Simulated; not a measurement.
# Relaxing CaNiN

All numbers below come from an electronic-structure code, DFT PBE, scalar-relativistic, plane waves, PAW. Cutoff 420 eV, Γ-centred k mesh, Gaussian smearing, collinear spin, first started from parallel moments.

A relaxed cell is given with its space group left out.

```
CELL_PARAMETERS angstrom
3.55762 0.00000 0.00000
0.00000 3.55762 0.00000
0.00000 0.00000 7.06288
ATOMIC_POSITIONS crystal
Ca 0.00000 0.00000 0.25000
Ca 0.00000 0.00000 0.75000
Ni 0.50000 0.50000 0.00000
Ni 0.50000 0.50000 0.50000
N 0.00000 0.50000 0.00000
N 0.50000 0.00000 0.50000
```

Formation energies are uncorrected and refer to the elements' standard structures at the same level (N₂ as a molecule).

Question: What space group does it have?

Answer: P4_2/mmc (No. 131). Conventional cell: a = 3.558 Å, c = 7.063 Å. Around Ca lie 4 N at 2.51 Å; Ni has 2 N at 1.78 Å; N has 2 Ni at 1.78 Å.

Question: How far does it lie from the elements in energy?

Answer: -0.67 eV/atom.

Question: Is it a metal?

Answer: Yes, bands cross the Fermi level on the 10×10×6 mesh.

Question: What net moment does it keep?

Answer: 0.00 μB per atom, with site moments up to 0.00 μB.

The final run used a 10×10×6 mesh on its 6-atom cell and 0.10 eV smearing. The k mesh leaves about 4 meV/atom of noise in metals.

Cost: 2 runs of about 2.6 core-minutes in all, on Intel Xeon Platinum 8488C (Sapphire Rapids) (shared hosts).